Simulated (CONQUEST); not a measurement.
**KF (Carobbiite) under changes of volume**

One of the cells (19.074 Å³/atom); the others are scaled copies at fixed shape and fractional positions:

```
K F
1.0
     3.77857    0.00000    0.00000
     0.00000    3.77857    0.00000
     0.00000    0.00000    5.34370
K F
2 2
Cartesian
  0.0000 0.0000 0.0000
  1.8893 1.8893 2.6719
  0.0000 0.0000 2.6719
  1.8893 1.8893 0.0000
```

```yaml
Program: CONQUEST 1.3
Functional: PBEsol
Potentials_or_basis: PseudoDojo NC PBEsol, DZP, grid of 40 × 40 × 60 points
k_mesh: 7 × 7 × 5
Occupations: fermi-dirac, width 0.05 eV
Spin: no spin polarisation
```

| volume (Å³/atom) | energy over the lowest point (meV/atom) | pressure (GPa) | gap on the mesh (eV) |
| --- | --- | --- | --- |
| 17.929 | ? | ? | ? |
| 18.311 | 0.00 | 0.3 | 6.20 |
| 18.692 | 0.12 | -0.4 | 6.09 |
| 19.074 | 2.16 | -1.3 | 5.99 |
| 19.455 | 6.15 | -2.0 | 5.89 |
| 19.837 | 11.50 | -2.4 | 5.79 |
| 20.218 | 17.53 | -2.7 | 5.70 |

Task: What does the run at 17.929 Å³/atom give?

Result: Energy over the lowest point 1.36 meV/atom; pressure 1.0 GPa; gap on the mesh 6.31 eV.

Worked out: A Birch-Murnaghan fit of order 3 (a polynomial in V^(-2/3)) to the other rows has its minimum at 18.50 Å³/atom with B0 = V·E''(V) = 51 GPa (rough, since the energies scatter). It gives 2.87 meV/atom at 17.929 Å³/atom, against the run's 1.36, and -dE/dV = 1.9 GPa, against 1.0. A straight line through the other rows of the gap, of slope -5.05 eV per unit of ln V, extrapolates to 6.30 eV, against the run's 6.31.

Energies are extrapolated to zero smearing.

Caveats: an odd mesh through Γ misses points on the zone boundary, where band edges often lie; the basis of atomic orbitals isn't converged, which shifts pressures, moduli and gaps; the run breaks the cell's symmetry a little (some runs).

Cost: 7 timed runs behind this (PBEsol equation of state) took 2.2 to 2.6 min of wall time each (median 2.6 min), on one thread of Intel Xeon 6975P-C (Granite Rapids). Launch command: `OMP_NUM_THREADS=1 Conquest`. The hosts were shared with other jobs, which can slow a run.
